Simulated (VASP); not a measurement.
# CsI (Fm-3m) in VASP: further runs

The runs below take CsI through single point, with PBEsol.

Everything below comes from runs of VASP 6.6.1. Logs are shortened: lines on timing, memory, paths and dates and some standing lists are left out, and cuts for length are marked.

## Step 1: The structure

Symmetry: Fm-3m, No. 225, cubic system. The conventional cell has a = 7.810 Å, b = 7.810 Å, c = 7.810 Å, α = 90.00°, β = 90.00°, γ = 90.00°. Cs (site symmetry m-3m) is surrounded by 6 I at 3.91 Å. I (site symmetry m-3m) has 6 Cs at 3.91 Å as nearest neighbours.

The cell comes from a database or a generator and needn't be the stable form of this composition.

## Step 2: Single point, PBEsol

File INCAR:

```
PREC     = Low            # precision mode
ENCUT    = 520            # plane-wave cutoff, eV
EDIFF    = 1E-6           # SCF threshold, eV
ISMEAR   = 0              # smearing method
SIGMA    = 0.05           # smearing width, eV
LREAL    = F              # projectors in reciprocal space
LASPH    = T              # aspherical terms in the spheres
NELM     = 100            # most SCF steps
ALGO     = Normal         # electronic algorithm
ISIF     = 2              # what is computed and relaxed
LWAVE    = F              # write WAVECAR
LCHARG   = F              # write CHGCAR
GGA      = PS             # functional
ADDGRID  = F
```

File KPOINTS:

```
regular mesh
0
Gamma
  7 7 7
```

File POSCAR:

```
CsI
1.0
    0.0000000000      3.9050812520      3.9050812520
    3.9050812520      0.0000000000      3.9050812520
    3.9050812520      3.9050812520      0.0000000000
Cs I
1 1
Direct
    0.0068730000      0.0052240000      0.0037130000
    0.4739350000      0.5114000000      0.5078310000
```

Potentials or basis: VASP PAW PBE potentials, release 64 (Cs_sv, I).

Started as:

```console
> cat potpaw_PBE.64/Cs_sv/POTCAR potpaw_PBE.64/I/POTCAR > POTCAR
> mpirun -np 1 vasp_std > vasp.out
```

OUTCAR:

```text
PREC = Low
   ENCUT = 520
   EDIFF = 1E-6
   ISMEAR = 0
   LREAL = F
   LASPH = T
   NELM = 100
   ISIF = 2
   GGA = PS

 Found    172 irreducible k-points:

 Following reciprocal coordinates:
            Coordinates               Weight
  0.000000  0.000000  0.000000      1.000000
  0.142857  0.000000  0.000000      2.000000
  0.000000  0.142857  0.000000      2.000000
  0.000000  0.000000  0.142857      2.000000
  0.142857  0.142857  0.142857      2.000000
  0.285714  0.000000  0.000000      2.000000
   k-points           NKPTS =    172   k-points in BZ     NKDIM =    172   number of bands    NBANDS=     12
   number of dos      NEDOS =    301   number of ions     NIONS =      2
   total plane-waves  NPLWV =  32768
   dimension x,y,z NGX =    32 NGY =   32 NGZ =   32
   dimension x,y,z NGXF=    32 NGYF=   32 NGZF=   32
   ions per type =               1   1
   NGX,Y,Z   is equivalent  to a cutoff of   9.63,  9.63,  9.63 a.u.
   NGXF,Y,Z  is equivalent  to a cutoff of   9.63,  9.63,  9.63 a.u.
 SYSTEM =  unknown system
   PREC   = low       normal or accurate (medium, high low for compatibility)
   ISTART =      0    job   : 0-new  1-cont  2-samecut
   ICHARG =      2    charge: 1-file 2-atom 10-const
   ISPIN  =      1    spin polarized calculation?
   LNONCOLLINEAR =      F non collinear calculations
   LSORBIT =      F    spin-orbit coupling
   LASPH  =      T    aspherical Exc in radial PAW
   ENCUT  =  520.0 eV  38.22 Ry    6.18 a.u.  10.27 10.27 10.27*2*pi/ulx,y,z
   NELM   =    100;   NELMIN=  2; NELMDL= -5     # of ELM steps
   EDIFF  = 0.1E-05   stopping-criterion for ELM
   LREAL  =      F    real-space projection
   EDIFFG = 0.1E-04   stopping-criterion for IOM
   NSW    =      0    number of steps for IOM
   IBRION =     -1    ionic relax: 0-MD 1-quasi-New 2-CG
   NFREE  =      0    steps in history (QN), initial steepest desc. (CG)
   ISIF   =      2    stress and relaxation
   ISYM   =      2    0-nonsym 1-usesym 2-fastsym
   POTIM  = 0.5000    time-step for ionic-motion
   TEBEG  =    0.0;   TEEND  =   0.0 temperature during run
   PSTRESS=    0.0 pullay stress
   NELECT =      16.0000    total number of electrons
   NUPDOWN=      -1.0000    fix difference up-down
   EMIN   =  10.00;   EMAX   =-10.00  energy-range for DOS
   EFERMI =   0.00;   METHOD = LEGACY
   ISMEAR =     0;   SIGMA  =   0.05  broadening in eV -4-tet -1-fermi 0-gaus
   EFERMI_NEDOS =   21; number of points for ismear=-14 and -15
   IALGO  =     38    algorithm
   IMIX   =      4    mixing-type and parameters
     AMIX     =   0.40;   BMIX     =  1.00
     AMIX_MAG =   1.60;   BMIX_MAG =  1.00
  volume/ion in A,a.u.               =      59.55       401.87
  Fermi-wavevector in a.u.,A,eV,Ry     =   0.838445  1.584432  9.564767  0.702991
  Thomas-Fermi vector in A             =   1.952501
   LORBIT       =      0    0 simple, 1 ext, 2 COOP (PROOUT), +10 PAW based schemes
   GGA     = PS    functional components
   LHFCALC =     F    Hartree Fock is set to
   AEXX    =    0.0000 exact exchange contribution
   IVDW    =     0    specifies the selected vdW correction
   LEPSILON=     F    determine dielectric tensor
   LRPA    =     F    only Hartree local field effects (RPA)
 non-spin polarized calculation
 Gauss-broadening in eV      SIGMA  =   0.05
  energy-cutoff  :      520.00
  volume of cell :      119.10
 maximum number of plane-waves:      3223
   NGX = 21   NGY = 21   NGZ = 21

 number of electron      16.0000001 magnetization

 Free energy of the ion-electron system (eV)
  ---------------------------------------------------
  ext. energy  EPLUGINS =         0.00000000
  ---------------------------------------------------
  free energy    TOTEN  =        -5.74699518 eV

  energy without entropy =       -5.74699518  energy(sigma->0) =       -5.74699518

 E-fermi :  -0.6254     XC(G=0):  -6.8711

 val. band max:       -0.8575164483   @ k =   0.0000   0.0000   0.0000
 cond. band min:       2.9268675075   @ k =   0.0000   0.0000   0.0000
 fundamental gap:      3.7843839558
 Fermi energy:        -0.6254122761

 k-point     1 :       0.0000    0.0000    0.0000
  band No.  band energies     occupation
      1     -20.7925      2.00000
      2     -11.0726      2.00000
      3      -7.5745      2.00000
      4      -7.5724      2.00000
      5      -7.5708      2.00000
      6      -0.8587      2.00000
      7      -0.8577      2.00000
      8      -0.8575      2.00000
      9       2.9269      0.00000
     10       4.7626      0.00000
     11       4.7758      0.00000
     12       4.7938      0.00000

 k-point     2 :       0.1429    0.0000    0.0000
  band No.  band energies     occupation
      1     -20.7912      2.00000
      2     -11.0796      2.00000
      3      -7.5753      2.00000
      4      -7.5739      2.00000
      5      -7.5630      2.00000
      6      -1.0419      2.00000
      7      -0.9257      2.00000
      8      -0.9255      2.00000
      9       3.3255      0.00000
     10       4.7540      0.00000
     11       4.9518      0.00000
     12       4.9616      0.00000

 k-point     3 :       0.0000    0.1429    0.0000
  band No.  band energies     occupation
      1     -20.7911      2.00000
      2     -11.0801      2.00000
      3      -7.5777      2.00000
      4      -7.5736      2.00000
      5      -7.5604      2.00000
      6      -1.0439      2.00000
      7      -0.9249      2.00000
      8      -0.9203      2.00000
      9       3.3266      0.00000
     10       4.7167      0.00000
     11       4.9485      0.00000
     12       4.9681      0.00000

 k-point     4 :       0.0000    0.0000    0.1429
  band No.  band energies     occupation
      1     -20.7911      2.00000
      2     -11.0801      2.00000
      3      -7.5778      2.00000
      4      -7.5736      2.00000
      5      -7.5604      2.00000
      6      -1.0440      2.00000
      7      -0.9249      2.00000
      8      -0.9202      2.00000
      9       3.3266      0.00000
     10       4.7159      0.00000
     11       4.9486      0.00000
     12       4.9680      0.00000

 k-point     5 :       0.1429    0.1429    0.1429
  band No.  band energies     occupation
      1     -20.7912      2.00000
      2     -11.0798      2.00000
      3      -7.5755      2.00000
      4      -7.5751      2.00000
      5      -7.5614      2.00000
      6      -1.0431      2.00000
      7      -0.9249      2.00000
      8      -0.9229      2.00000
      9       3.3261      0.00000
     10       4.7335      0.00000
     11       4.9466      0.00000
     12       4.9683      0.00000

 k-point     6 :       0.2857    0.0000    0.0000
  band No.  band energies     occupation
      1     -20.7880      2.00000
      2     -11.0953      2.00000
      3      -7.5769      2.00000
      4      -7.5753      2.00000
      5      -7.5475      2.00000
      6      -1.3821      2.00000
      7      -1.0682      2.00000
      8      -1.0678      2.00000
      9       4.1942      0.00000
     10       4.8938      0.00000
     11       5.4911      0.00000
     12       5.4960      0.00000

 [... further k-points ...]
[... 5 lines left out ...]
  --------------------------------------------------------------------------------------
  -------------------------------------------------------------------------------------
  Total       -0.3925243     -0.3251100     -0.3358751      0.0029560     -0.0177226      0.0025999
  in kB       -5.2802796     -4.3734149     -4.5182285      0.0397638     -0.2384061      0.0349739
  external PRESSURE =      -4.7239743 kB  Pullay stress =       0.0000000 kB

 VOLUME and BASIS-vectors are now :
 -----------------------------------------------------------------------------
  energy-cutoff  :      520.00
  volume of cell :      119.10
      direct lattice vectors                 reciprocal lattice vectors
     0.000000000  3.905081252  3.905081252    -0.128038309  0.128038309  0.128038309
     3.905081252  0.000000000  3.905081252     0.128038309 -0.128038309  0.128038309
     3.905081252  3.905081252  0.000000000     0.128038309  0.128038309 -0.128038309

 POSITION                                       TOTAL-FORCE (eV/Angst)
 -----------------------------------------------------------------------------------
      0.03490      0.04134      0.04724         0.025868     -0.072615     -0.067164
      3.98018      3.83388      3.84781        -0.025868      0.072615      0.067164
 -----------------------------------------------------------------------------------
    total drift:                                0.002105      0.001299      0.000934

  FREE ENERGIE OF THE ION-ELECTRON SYSTEM (eV)
  ---------------------------------------------------
  free  energy   TOTEN  =        -5.7469951770 eV

  energy  without entropy=       -5.7469951770  energy(sigma->0) =       -5.74699518
```

Run time: 36 s. Hardware: 1 thread of Intel Xeon 6975P-C (Granite Rapids), shared host; peak memory 0.34 GiB.

The run converged, but some of its settings lie outside the range that counts as converged, so its numbers aren't taken as properties of the crystal.

What came out:

* Free energy: -5.7470 eV
* Pressure: -0.5 GPa
* Largest force: 0.102 eV/Å
* Band gap on the k mesh: 3.78 eV, direct

Caveat: the PAW data sets were made with another functional, which shifts forces and pressure a little; spin-orbit coupling is left out, which moves the levels of the heavy elements; an odd mesh through Γ misses points on the zone boundary, where band edges often lie.

## Step 3: Single point, PBEsol

INCAR, as its differences from that of step 2:

```diff
@@ -1,2 +1,2 @@
-PREC     = Low            # precision mode
+PREC     = Normal         # precision mode
 ENCUT    = 520            # plane-wave cutoff, eV
```

KPOINTS is that of step 2.

File POSCAR:

```
CsI
1.0
    0.0000000000      3.9050812520      3.9050812520
    3.9050812520      0.0000000000      3.9050812520
    3.9050812520      3.9050812520      0.0000000000
Cs I
1 1
Direct
    0.0000000000      0.0000000000      0.0000000000
    0.5000000000      0.5000000000      0.5000000000
```

Potentials or basis: VASP PAW PBE potentials, release 64 (Cs_sv, I).

Started as:

```console
> cat potpaw_PBE.64/Cs_sv/POTCAR potpaw_PBE.64/I/POTCAR > POTCAR
> mpirun -np 1 vasp_std > vasp.out
```

Wall time 6.4 s (1 thread of Intel Xeon 6975P-C (Granite Rapids), shared host); peak memory 0.19 GiB.

These settings aren't checked as converged: the numbers below hold their error.

What came out:

| Item | Value |
| --- | --- |
| Free energy | -5.7547 eV |
| Pressure | -0.5 GPa |
| Band gap on the k mesh | 3.78 eV, direct |

Caveat: the PAW data sets were made with another functional, which shifts forces and pressure a little; spin-orbit coupling is left out, which moves the levels of the heavy elements; an odd mesh through Γ misses points on the zone boundary, where band edges often lie.

## Step 4: For comparison

An earlier run on the cell as given: functional PBE; potentials or basis VASP PAW PBE potentials, release 64 (Cs_sv, I); cutoff 520 eV; k mesh 6 × 6 × 6; occupations fermi-dirac, width 0.05 eV; no spin polarisation.

- Pressure: 0.2 GPa
- Band gap on the k mesh: 3.90 eV, direct
